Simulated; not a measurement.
A plane-wave DFT run (scalar-relativistic PAW potentials unless the input names others): input and command.

```yaml
crystal:
  lattice:
    - [3.4515140841, 0.0, 0.0]
    - [-1.7257570421, 3.0192917963, 0.0]
    - [0.0, 0.0, 4.17804122]
  atoms:
    - { symbol: Mg, position: [0.6666666667, 0.3333333333, 0.75] }
    - { symbol: Mg, position: [0.3333333333, 0.6666666667, 0.25] }
    - { symbol: O, position: [0.6666666667, 0.3333333333, 0.25] }
    - { symbol: O, position: [0.3333333333, 0.6666666667, 0.75] }
basis:
  ecutwfc: 420
kpoints:
  mp_grid: { grid: [6, 6, 6] }
hamiltonian:
  xc: lda
scf:
  occupations: { method: gaussian, width: 0.05 }
  mixing: { algorithm: broyden, beta: 1.0, ndim: 1, preconditioner: none }
  max_iter: 60
output:
  forces: true
  eigenvalues: true
  stress: true
```

```bash
dft run input.yaml --threads 1 --pin off --max-ram 2560MiB --backend cpu --events-out ev --progress --plain --runs-dir out
```

Abridged log:
```
Basis set: ecut = 420 eV, 823 PW (Γ)
Bands: 20, of which v1, the nominal top of the filled ones, is band 16 counted from 1 (15 counted from 0)
Symmetry: 8 space group operations
k-points: 52 of 216
SCF iter   1: F=—  HF=-4919.844062 eV  |F-HF|=—  |Δ(HF+E_count)|=         —  Δρ=1.65e-2  dr2=9.91e-2  ethr=1.77e-3  ⟨swp⟩=5.5  Hψ=4833  notcnv=0
SCF iter   2: F=—  HF=-4919.912700 eV  |F-HF|=—  |Δ(HF+E_count)|=   6.86e-2  Δρ=3.28e-2  dr2=3.59e-1  ethr=3.10e-4  ⟨swp⟩=3.8  Hψ=2592  notcnv=0  κ⁻¹=1.0e0(r=1)
SCF iter   3: F=—  HF=-4919.809563 eV  |F-HF|=—  |Δ(HF+E_count)|=   1.03e-1  Δρ=2.72e-3  dr2=1.73e-3  ethr=3.10e-4  ⟨swp⟩=2.2  Hψ=1682  notcnv=0  κ⁻¹=1.0e0(r=1)
SCF iter   4: F=—  HF=-4919.808707 eV  |F-HF|=—  |Δ(HF+E_count)|=   8.56e-4  Δρ=1.09e-3  dr2=2.21e-4  ethr=5.41e-6  ⟨swp⟩=2.0  Hψ=2088  notcnv=0  κ⁻¹=1.0e0(r=1)
SCF iter   5: F=—  HF=-4919.808469 eV  |F-HF|=—  |Δ(HF+E_count)|=   2.37e-4  Δρ=4.00e-4  dr2=4.44e-5  ethr=6.91e-7  ⟨swp⟩=2.0  Hψ=1696  notcnv=0  κ⁻¹=1.0e0(r=1)
SCF iter   6: F=—  HF=-4919.808500 eV  |F-HF|=—  |Δ(HF+E_count)|=   3.05e-5  Δρ=7.41e-4  dr2=1.82e-4  ethr=1.39e-7  ⟨swp⟩=2.2  Hψ=1799  notcnv=0  κ⁻¹=1.0e0(r=1)
SCF iter   7: F=—  HF=-4919.808449 eV  |F-HF|=—  |Δ(HF+E_count)|=   5.08e-5  Δρ=7.71e-5  dr2=1.27e-6  ethr=1.39e-7  ⟨swp⟩=2.0  Hψ=1456  notcnv=0  κ⁻¹=1.0e0(r=1)
SCF iter   8: F=—  HF=-4919.808448 eV  |F-HF|=—  |Δ(HF+E_count)|=   9.70e-7  Δρ=3.82e-5  dr2=2.39e-7  ethr=3.98e-9  ⟨swp⟩=2.0  Hψ=1870  notcnv=0  κ⁻¹=1.0e0(r=1)
SCF iter   9: F=-4919.808448 eV  HF=-4919.808448 eV  |F-HF|=7.41e-8  |Δ(HF+E_count)|=   3.17e-7  Δρ=1.61e-5  dr2=8.18e-8  ethr=3.13e-10  ⟨swp⟩=5.0  Hψ=4531  notcnv=0
SCF 1 converged in 9 iterations: F = -4919.808448 eV  dr2 = 8.18e-8
SCF converged after 9 iterations
Stability not checked: this state was not tested for a lower state beside it, because the mixer in use, unlike msr1, does not test its closes by its own steps (another_mixer; see scf.mixing.algorithm and scf.lower_state_search)
Free energy (F): -4919.808448 eV
Harris-Foulkes:  -4919.808448 eV  (|F-HF|=7.41e-8)
Internal energy: -4919.808448 eV  (E = F + TS)
E sigma→0 (E₀):  -4919.808448 eV
Fermi energy:    7.635332 eV
--- Forces (eV/Å), atoms counted from 1 ---
  atom   1  Mg     0.00000000    -0.07531200     0.00000000
  atom   2  Mg     0.00000000     0.07531200     0.00000000
  atom   3  O      0.00000000    -0.08560534     0.00000000
  atom   4  O      0.00000000     0.08560534     0.00000000
--- Stress (GPa, compression-positive) ---
       -1.533856       0.000000       0.000000
        0.000000      -3.295622       0.000000
        0.000000       0.000000      -3.436175
  P = ⅓ Tr σ = -2.7552 GPa (-27.552 kbar)
```

One setting here is unusual or wrong in general: mixing far too strong (scf.mixing: not typed → {"algorithm": "broyden", "beta": 1.0, "ndim": 1, "preconditioner": "none"}). For this cell it did little harm to the result: the run converged in 9 SCF iterations (reference: 6) with an energy at zero smearing within 0.01 meV/atom of the reference's, pressure -2.76 GPa, largest force 0.086 eV/Å, gap on the mesh 3.38 eV. A reference run from the same start on usual settings converged with pressure -2.76 GPa, largest force 0.086 eV/Å, gap on the mesh 3.38 eV.

It took 4.1 s on 1 thread of AMD EPYC (Zen 3), with other jobs on the host, peak memory 0.32 GiB.